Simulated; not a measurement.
# SrZn₂Sb₂ (P-3m1) under several functionals

Plane-wave DFT with scalar-relativistic PAW potentials. The same structure was relaxed (cell and atoms, symmetry kept) in separate runs at each level. No spin polarisation.

Question: How do the levels PBE, PBEsol, r2SCAN compare?

Answer:
| level | cutoff (eV) | k mesh | V (Å³/atom) | a (Å) | c (Å) | B0 (GPa) |
| --- | --- | --- | --- | --- | --- | --- |
| PBEsol | 420 | 12×12×6 | 26.376 | 4.474 | 7.609 | 48 |
| r2SCAN | 500 | 12×12×6 | 27.221 | 4.507 | 7.737 | – |
| PBE | 420 | 9×9×6 | 27.880 | 4.557 | 7.752 | – |

The usual order of volumes, PBEsol < PBE, holds here (26.376, 27.880 Å³/atom). As a rule PBEsol, built on the gradient expansion of slowly varying densities, lies between LDA and PBE; PBE's stronger gradient term for exchange weakens bonds. r2SCAN lies 2.4 % under PBE in volume.

Cost: 10 of the runs behind this (inputs of 5 atoms) needed 53 s to 6.9 min of wall time each (median 2.6 min), on 1 to 2 threads of Arm Neoverse V1 or Arm Neoverse V2 (where recorded). Some hosts were shared, so the times are rough. The program was a development build.
